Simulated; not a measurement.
A surface is cut from this relaxed crystal of Al₂Ru:

```yaml
crystal:
  lattice:
    - [-1.57486, 1.57486, 4.23724]
    - [1.57486, -1.57486, 4.23724]
    - [1.57486, 1.57486, -4.23724]
  atoms:
    - { symbol: Al, position: [0.65936, 0.65936, 0.00000] }
    - { symbol: Al, position: [0.34064, 0.34064, 0.00000] }
    - { symbol: Ru, position: [0.00000, 0.00000, 0.00000] }
```

Miller indices refer to the conventional cell of I4/mmm (No. 139), a = 3.150 Å, b = 3.150 Å, c = 8.474 Å, α = 90.00°, β = 90.00°, γ = 90.00°.

Consider the (101) slab of 12 planes, 10.8 Å thick with 15 Å of vacuum as cut; outer planes Ru (top) and Al (bottom), all atoms relaxed.

Level of theory: DFT PBE, scalar-relativistic, plane waves, PAW. Cutoff 420 eV; k points 12×8×1 on the computed 12-atom cell (Γ-centred); Gaussian smearing, width 0.10 eV; no spin polarisation. The cell repeats along c with a dipole correction in the vacuum.

Q: Predict the surface energy (mean of both faces).

A: 2.71 J/m².

Q: Estimate the work function.

A: 4.07 eV (top), 4.16 eV (bottom).

Q: Give the dipole of the slab along +c, per cell.

A: 0.01 e·Å.

Q: The top two planes lie 1.006 Å apart in the bulk. How does relaxation change this?

A: The spacing becomes 0.683 Å (-32.1 %).

Wall time of the runs, where recorded: PBE single point (2 runs, 3 to 12 atoms), 46 to 48 s each; PBE cell relaxation (3 atoms), 65 s; PBE relaxation (12 atoms), 6.2 min. They ran on one thread of various Arm Neoverse and Intel Xeon processors. Each time covers all that its run computed. The hosts were shared, so the times are rough. The program was a development build.
